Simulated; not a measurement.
**Hg: equation of state**

Aim: scale the cell of Hg up and down at fixed shape and fractional positions, and get the equilibrium volume and bulk modulus with LAPW, PAW and all-electron datasets made for the crystal.

Computed with an electronic-structure code (DFT r²SCAN, scalar-relativistic, unless a step's input says otherwise).

### Step 1. The starting structure

It takes space group C2/m (No. 12, monoclinic). The conventional cell has a = 4.249 Å, b = 5.345 Å, c = 3.583 Å, α = 90.00°, β = 126.18°, γ = 90.00°. Hg (site symmetry 2/m) has 8 Hg at 3.41 to 3.59 Å as nearest neighbours.

Cell or atoms stand a little off a more symmetric structure (I4/mmm at a tolerance of 0.3 Å), so results at this geometry aren't those of that ideal crystal.

As a file:

```cif
data_structure
_symmetry_space_group_name_H-M 'C2/m'
_symmetry_Int_Tables_number 12
_cell_length_a 4.2486
_cell_length_b 5.3452
_cell_length_c 3.5831
_cell_angle_alpha 90.000
_cell_angle_beta 126.179
_cell_angle_gamma 90.000
_cell_volume 65.68
loop_
_atom_site_label
_atom_site_type_symbol
_atom_site_symmetry_multiplicity
_atom_site_Wyckoff_symbol
_atom_site_fract_x
_atom_site_fract_y
_atom_site_fract_z
_atom_site_occupancy
Hg1 Hg 2 a 0.00000 0.00000 0.00000 1
```

The file gives the conventional cell by its symmetry; the runs use the cell typed in the input.

The cell is one relaxed in the Materials Project, used as it stands.

### Step 2. Volume × 0.96, LAPW

input.yaml

```yaml
crystal:
  lattice:
    - [2.0956079662, -2.6364620889, 0.0]
    - [2.0956079662, 2.6364620889, 0.0]
    - [-2.0865424864, 0.0, 2.8531104423]
  atoms:
    - { symbol: Hg, position: [0.0, 0.0, 0.0] }
kpoints:
  mp_grid: { grid: [14, 14, 14] }
scf:
  occupations: { method: fermi_dirac, width: 0.08 }
hamiltonian:
  xc: r2scan
  pseudopotentials: { kind: all_electron, lapw: { basis_error: 0.00025 } }
output:
  forces: true
  stress: true
  eigenvalues: true
```

The run is started by

```console
$ dft run input.yaml --threads 1 --pin off --max-ram 2048MiB --backend cpu --events-out ev --progress --plain --runs-dir out
```

Standard output (excerpt; [...] marks lines left out):

```text
LAPW: plane waves up to 7.237 Å⁻¹, error target 2.5e-4 eV per atom; small_component_spin mean_spin; Hg in spheres of 1.684 Å, 34 of its electrons in bands, Dirac shells []
[...]
Pseudopotentials: kind: all_electron
Pseudopotential: Hg, LAPW, valence charge 34, Koelling and Harmon's equation, gaussian nucleus
Functional definition: r2SCAN
[...]
Crystal: 1 atoms, lattice volume = 31.527 Å³
Basis set: ecut = 199.55081816767884 eV, 205 PW (Γ), exchange–correlation at level 3
Bands: 21, of which v1, the nominal top of the filled ones, is band 17 counted from 1 (16 counted from 0)
Symmetry: 4 space group operations
Space group: C2/m (ITA 12), of the structure as read, at distance tolerance 3.2e-5 Å
k-points: 744 of 2744
[...]
SCF iter   1: F=—  HF=-533892.656341 eV  |F-HF|=—  |Δ(HF+E_count)|=         —  Δρ=2.32e-3  dr2=1.45e-3  dr2_τ=3.78e-1  ethr=4.21e-6  ⟨swp⟩=3.9  Hψ=107697  notcnv=0
[...]
the basis was enlarged: its passes take 340.0 KiB over the memory plan, 1 of 1 planned eigensolver slots
[...]
SCF iter   6: F=-533892.659109 eV  HF=-533892.659109 eV  |F-HF|=4.48e-8  |Δ(HF+E_count)|=   6.26e-6  Δρ=6.83e-6  dr2=1.27e-8  dr2_τ=3.50e-8  ethr=1.57e-9  ⟨swp⟩=3.0  Hψ=49421  notcnv=0
[...]
SCF converged after 6 iterations
Free energy (F): -533892.659109 eV
[...]
E sigma→0 (E₀):  -533892.657525 eV
Entropy (-TS):   -0.003168 eV (-3.168 meV/atom)
Fermi energy:    12.199766 eV
[...]
--- Forces (eV/Å), atoms counted from 1 ---
  atom   1  Hg    -0.00000000     0.00000000    -0.00000000
[...]
--- Stress (GPa, compression-positive) ---
       -1.621126      -0.000000      -0.006251
       -0.000000      -1.280678      -0.000000
       -0.006251      -0.000000      -1.855391
  P = ⅓ Tr σ = -1.5857 GPa (-15.857 kbar)
--- Band table (eV; the first three rows and the last of 744) ---
  k-point 0: bands = ["-104.5182", "-81.1825", "-81.1824", "-81.1818", "-81.1814", "-81.1811", "-81.1801", "-81.1801", "-52.3499", "-52.3488", "-52.3475", "4.9270", "5.2043", "5.4408", "5.4680", "5.8089", "5.9417", "24.6542", "24.8255", "25.1517", "25.9725"]
[...]
```

It took 2.5 min on 1 thread, shared host.

This run gives: pressure -1.59 GPa; no gap.

### Step 3. Volume × 0.96, PAW

input.yaml, as its differences from that of step 2:

```diff
@@ -13,3 +13,3 @@
   xc: r2scan
-  pseudopotentials: { kind: all_electron, lapw: { basis_error: 0.00025 } }
+  pseudopotentials: { kind: paw }
 output:
@@ -18 +18,2 @@
   eigenvalues: true
+  efg: { contact_densities: true }
```

The run is started by

```console
$ dft run input.yaml --threads 1 --pin off --max-ram 2048MiB --backend cpu --events-out ev --progress --plain --runs-dir out
```

Standard output (excerpt; [...] marks lines left out):

```text
Hg: output.efg is read without spin–orbit coupling, which moves field gradients at and beside such atoms by some per cent and up to a factor of two; PAW files take it under magnetization.noncollinear and magnetization.spin_orbit
[...]
Pseudopotentials: kind: paw
Pseudopotential: Hg, paw, valence charge 20, recommended cutoff 500 eV (meta_gga)
[... 1 set-up line as earlier in the session ...]
[...]
Crystal: 1 atoms, lattice volume = 31.527 Å³
Basis set: ecut = 500 eV, 805 PW (Γ), exchange–correlation on 100×100×108 points (64 copies of the dense FFT grid, shifted against one another)
Bands: 14, of which v1, the nominal top of the filled ones, is band 10 counted from 1 (9 counted from 0)
[... 2 set-up lines as earlier in the session ...]
k-points: 744 of 2744
[...]
SCF converged after 6 iterations
Free energy (F): -13827.795614 eV
[...]
E sigma→0 (E₀):  -13827.794026 eV
Entropy (-TS):   -0.003177 eV (-3.177 meV/atom)
Fermi energy:    9.846701 eV
[...]
--- Forces (eV/Å), atoms counted from 1 ---
  atom   1  Hg     0.00000000     0.00000000     0.00000000
[...]
--- Stress (GPa, compression-positive) ---
       -1.631854      -0.000000      -0.006136
       -0.000000      -1.294426      -0.000000
       -0.006136      -0.000000      -1.862782
  P = ⅓ Tr σ = -1.5964 GPa (-15.964 kbar)
--- PAW observables at the nuclei: V_zz in 10²¹ V/m², potentials from the cell's mean, atoms counted from 1 ---
  atom   1  Hg V_zz =    +3.177797   η = 0.5624   by run symmetry: allowed
            electrostatic potential = -16790.679615 V   contact ρ = 14123687.479006 e/Å³
--- Band table (eV; the first three rows and the last of 744) ---
  k-point 0: bands = ["-106.8879", "-54.7156", "-54.7146", "-54.7134", "2.5748", "2.8514", "3.0878", "3.1150", "3.4558", "3.5886", "22.3064", "22.4777", "22.8029", "23.6195"]
[...]
```

It took 66 s on 1 thread, shared host.

Read from it: pressure -1.60 GPa; no gap; Vzz Hg 3.18 (η = 0.56) (10²¹ V/m²).

### Step 4. Volume × 0.96, crystal datasets

input.yaml, as its differences from that of step 3:

```diff
@@ -13,3 +13,3 @@
   xc: r2scan
-  pseudopotentials: { kind: paw }
+  pseudopotentials: { kind: all_electron, datasets: crystal }
 output:
```

The run is started by

```console
$ dft run input.yaml --threads 1 --pin off --max-ram 2048MiB --backend cpu --events-out ev --progress --plain --runs-dir out
```

Standard output (excerpt; [...] marks lines left out):

```text
[...]
Hg: output.efg is read without spin–orbit coupling, which moves field gradients at and beside such atoms by some per cent and up to a factor of two; PAW files take it under magnetization.noncollinear and magnetization.spin_orbit
[...]
[... 1 set-up line as earlier in the session ...]
Pseudopotential: Hg, paw, valence charge 20, recommended cutoff 260 eV (normal), Koelling and Harmon's equation, gaussian nucleus
[... 1 set-up line as earlier in the session ...]
[...]
Crystal: 1 atoms, lattice volume = 31.527 Å³
Basis set: ecut = 260 eV, 309 PW (Γ), exchange–correlation on 72×72×75 points (27 copies of the dense FFT grid, shifted against one another)
Bands: 14, of which v1, the nominal top of the filled ones, is band 10 counted from 1 (9 counted from 0)
[... 2 set-up lines as earlier in the session ...]
k-points: 744 of 2744
[...]
In the spheres:  the bands' charges fall short by 3.6e-6 e at most (sound up to 1e-3)
Fermi energy:    12.199833 eV
[...]
  The terms above E_closure are by the made datasets' own strengths, without shells solved beside the bands.
--- Forces (eV/Å), atoms counted from 1 ---
  atom   1  Hg     0.00000000     0.00000000     0.00000000
[...]
--- Stress (GPa, compression-positive) ---
       -1.621773      -0.000000      -0.006289
       -0.000000      -1.280799      -0.000000
       -0.006289      -0.000000      -1.854857
  P = ⅓ Tr σ = -1.5858 GPa (-15.858 kbar)
--- PAW observables at the nuclei: V_zz in 10²¹ V/m², potentials from the cell's mean, atoms counted from 1 ---
  atom   1  Hg V_zz =    +3.171993   η = 0.5613   by run symmetry: allowed
            electrostatic potential = -16790.587866 V   contact ρ = 14091267.873656 e/Å³
--- Band table (eV; the first three rows and the last of 744) ---
  k-point 0: bands = ["-104.5181", "-52.3498", "-52.3488", "-52.3475", "4.9272", "5.2044", "5.4409", "5.4681", "5.8090", "5.9418", "24.6543", "24.8257"]
[...]
```

Wall time 2.6 min (1 thread, shared host).

In short: pressure -1.59 GPa; no gap; Vzz Hg 3.17 (η = 0.56) (10²¹ V/m²).

### Step 5. Volume × 0.98, LAPW

input.yaml

```yaml
crystal:
  lattice:
    - [2.1100608916, -2.6546451607, 0.0]
    - [2.1100608916, 2.6546451607, 0.0]
    - [-2.1009328893, 0.0, 2.8727876878]
  atoms:
    - { symbol: Hg, position: [0.0, 0.0, 0.0] }
kpoints:
  mp_grid: { grid: [14, 14, 14] }
scf:
  occupations: { method: fermi_dirac, width: 0.08 }
hamiltonian:
  xc: r2scan
  pseudopotentials: { kind: all_electron, lapw: { basis_error: 0.00025 } }
output:
  forces: true
  stress: true
  eigenvalues: true
```

The run is started by

```console
$ dft run input.yaml --threads 1 --pin off --max-ram 2048MiB --backend cpu --events-out ev --progress --plain --runs-dir out
```

Standard output (excerpt; [...] marks lines left out):

```text
LAPW: plane waves up to 7.179 Å⁻¹, error target 2.5e-4 eV per atom; small_component_spin mean_spin; Hg in spheres of 1.696 Å, 34 of its electrons in bands, Dirac shells []
[...]
[... 3 set-up lines as earlier in the session ...]
[...]
Crystal: 1 atoms, lattice volume = 32.184 Å³
Basis set: ecut = 196.34790254124206 eV, 205 PW (Γ), exchange–correlation at level 3
Bands: 21, of which v1, the nominal top of the filled ones, is band 17 counted from 1 (16 counted from 0)
[... 2 set-up lines as earlier in the session ...]
k-points: 744 of 2744
[...]
SCF iter   1: F=—  HF=-533892.649692 eV  |F-HF|=—  |Δ(HF+E_count)|=         —  Δρ=2.16e-3  dr2=1.29e-3  dr2_τ=3.64e-1  ethr=3.74e-6  ⟨swp⟩=4.0  Hψ=108001  notcnv=0
[...]
the basis was enlarged: its passes take 333.3 KiB over the memory plan, 1 of 1 planned eigensolver slots
[...]
SCF iter   7: F=-533892.652428 eV  HF=-533892.652428 eV  |F-HF|=1.75e-9  |Δ(HF+E_count)|=   5.29e-8  Δρ=1.12e-6  dr2=3.44e-10  dr2_τ=4.34e-9  ethr=5.97e-11  ⟨swp⟩=3.0  Hψ=48384  notcnv=0
[...]
SCF converged after 7 iterations
Free energy (F): -533892.652428 eV
[...]
E sigma→0 (E₀):  -533892.650959 eV
Entropy (-TS):   -0.002938 eV (-2.938 meV/atom)
Fermi energy:    11.874583 eV
[...]
--- Forces (eV/Å), atoms counted from 1 ---
  atom   1  Hg     0.00000000    -0.00000000     0.00000000
[...]
--- Stress (GPa, compression-positive) ---
       -1.698757      -0.000000      -0.006226
       -0.000000      -1.382153       0.000000
       -0.006226       0.000000      -1.922678
  P = ⅓ Tr σ = -1.6679 GPa (-16.679 kbar)
--- Band table (eV; the first three rows and the last of 744) ---
[... band rows left out ...]
[...]
```

Wall time 2.6 min (1 thread, shared host).

Result: pressure -1.67 GPa; no gap.

### Step 6. Volume × 0.98, PAW

input.yaml, as its differences from that of step 5:

```diff
@@ -13,3 +13,3 @@
   xc: r2scan
-  pseudopotentials: { kind: all_electron, lapw: { basis_error: 0.00025 } }
+  pseudopotentials: { kind: paw }
 output:
@@ -18 +18,2 @@
   eigenvalues: true
+  efg: { contact_densities: true }
```

The run is started by

```console
$ dft run input.yaml --threads 1 --pin off --max-ram 2048MiB --backend cpu --events-out ev --progress --plain --runs-dir out
```

Standard output (excerpt; [...] marks lines left out):

```text
Hg: output.efg is read without spin–orbit coupling, which moves field gradients at and beside such atoms by some per cent and up to a factor of two; PAW files take it under magnetization.noncollinear and magnetization.spin_orbit
[...]
[... 3 set-up lines as earlier in the session ...]
[...]
Crystal: 1 atoms, lattice volume = 32.184 Å³
Basis set: ecut = 500 eV, 825 PW (Γ), exchange–correlation on 100×100×108 points (64 copies of the dense FFT grid, shifted against one another)
Bands: 14, of which v1, the nominal top of the filled ones, is band 10 counted from 1 (9 counted from 0)
[... 2 set-up lines as earlier in the session ...]
k-points: 744 of 2744
[...]
SCF converged after 6 iterations
Free energy (F): -13827.788897 eV
[...]
E sigma→0 (E₀):  -13827.787425 eV
Entropy (-TS):   -0.002943 eV (-2.943 meV/atom)
Fermi energy:    9.569366 eV
[...]
--- Forces (eV/Å), atoms counted from 1 ---
  atom   1  Hg     0.00000000    -0.00000000     0.00000000
[...]
--- Stress (GPa, compression-positive) ---
       -1.708433      -0.000000      -0.006153
       -0.000000      -1.394538       0.000000
       -0.006153       0.000000      -1.928969
  P = ⅓ Tr σ = -1.6773 GPa (-16.773 kbar)
--- PAW observables at the nuclei: V_zz in 10²¹ V/m², potentials from the cell's mean, atoms counted from 1 ---
  atom   1  Hg V_zz =    +3.044923   η = 0.5690   by run symmetry: allowed
            electrostatic potential = -16790.360682 V   contact ρ = 14123694.781688 e/Å³
--- Band table (eV; the first three rows and the last of 744) ---
  k-point 0: bands = ["-107.1581", "-54.9865", "-54.9855", "-54.9843", "2.3975", "2.6003", "2.8284", "2.8530", "3.1789", "3.3055", "21.7912", "21.9701", "22.3229", "23.2564"]
[...]
```

Run time: 66 s. Hardware: 1 thread, shared host.

Result: pressure -1.68 GPa; no gap; Vzz Hg 3.04 (η = 0.57) (10²¹ V/m²).

[end of part 1 of 2]
